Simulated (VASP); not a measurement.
# Self-consistent run: k-point mesh in 6 materials

VASP 6.6.1, self-consistent run. Wanted: stress within 0.05 GPa.

Each entry is the loosest tested value from which on all tighter ones lie within half of the tolerance of the tightest run of that material's series.

| Material | Functional | k mesh (largest spacing, 1/Å) |
|---|---|---|
| Ca (I4/mmm) | PBEsol | 11 × 11 × 11 (0.18) |
| SnSe₂ (P3m1) | LDA | 8 × 8 × 5 (0.24) |
| AgBr (I4mm) | LDA | 7 × 7 × 7 (0.27) |
| CdS (P3m1) | LDA | 6 × 6 × 4 (0.29) |
| Bi₂Te₃ (R3m) | optB88-vdW | 5 × 5 × 5 (0.33) |
| LiF (I4mm) | PBE | 5 × 5 × 5 (0.54) |

The spacing is the largest over the three reciprocal axes, with the factor 2π.

## The tuned input of one series: CdS (P3m1), self-consistent run

LDA, spin-orbit coupling; PAW potentials Cd, S (LDA set).

INCAR:
```
GGA = CA
LSORBIT = T
MAGMOM = 0 0 0 0 0 0 0 0 0 0 0 0
LORBIT = 11
ISMEAR = 0
SIGMA = 0.03
LWAVE = F
LCHARG = F
ISIF = 2
PREC = Normal
LASPH = T
LREAL = F
ALGO = Normal
EDIFF = 1E-5
NELM = 200
GGA_COMPAT = F
ENCUT = 620
EFERMI = MIDGAP
KPAR = 4
NBANDS = 40
ADDGRID = F
NELMDL = -2
```

KPOINTS:
```
Automatic mesh
0
Gamma
  6 6 4
  0 0 0
```

POSCAR:
```
CdS
1.0
    4.1500000000      0.0000000000      0.0000000000
   -2.0750000000      3.5940054257      0.0000000000
    0.0000000000      0.0000000000      6.6696300000
Cd S
2 2
Direct
    0.6666666700      0.3333333300      0.5000000000
    0.3333333300      0.6666666700      0.0000000000
    0.6666666700      0.3333333300      0.8750000000
    0.3333333300      0.6666666700      0.3824217000
```

Commands:
```
cat potpaw_LDA.64/Cd/POTCAR potpaw_LDA.64/S/POTCAR > POTCAR
mpirun -np 4 vasp_ncl > vasp.out
```

Wall times: PBE relaxation (2 atoms), 4.5 min on one MPI rank; PBEsol relaxation, 25 min on one MPI rank; LDA relaxation with spin-orbit coupling (3 runs, 2 to 4 atoms), 37 to 79 min each on 1 to 4 MPI ranks; optB88-vdW relaxation (5 atoms), 3.3 h on 4 MPI ranks. They ran on various AMD EPYC and Intel Xeon processors. Launch command of the longest: `mpirun -np 4 vasp_std > vasp.out`. This isn't a like-for-like benchmark. The hosts were shared, so the times are rough.
